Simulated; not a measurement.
# TiPd: the effect of functional

Crystal: TiPd.

```xyz
2
Lattice="2.8517 0.0000 0.0000 0.0000 2.8517 0.0000 0.0000 0.0000 3.9166" Properties=species:S:1:pos:R:3 pbc="T T T"
Pd    1.4259    1.4259    1.9583
Ti    0.0000    0.0000    0.0000
```

The cell comes from a database or a generator and needn't be the stable form of this composition.

The cell isn't the ideal one: volume scaled by 1.04.

Alike in all runs:

```yaml
Program: an electronic-structure code
Task: single point
Potentials_or_basis: built-in PAW
k_mesh: 9 × 9 × 7
Occupations: fermi-dirac, width 0.05 eV
Spin: no spin polarisation
```

| functional | cutoff | pressure (GPa) |
| --- | --- | --- |
| LDA | 420 eV (not typed: the program's choice for these potentials) | ? |
| PBEsol | 420 eV (not typed: the program's choice for these potentials) | -9.6 |
| r2SCAN | 500 eV (not typed: the program's choice for these potentials) | -6.2 |

**Question.** What does the run with functional LDA give?

**Answer.** Pressure -14.4 GPa.

Caveats: the PAW data sets come from PBE, with cores solved anew for the run's functional, which leaves a small shift of forces and pressure.

Runs at the PBE level aren't shown here.

Wall times with 2 atoms in the input: PBEsol single point, 2.7 s; LDA single point, 2.9 s; r2SCAN single point, 5 s. They ran on one thread of Intel Xeon at 2.3 GHz. The times give a sense of scale, and aren't a controlled comparison. The hosts were shared with other jobs. The program was a development build.
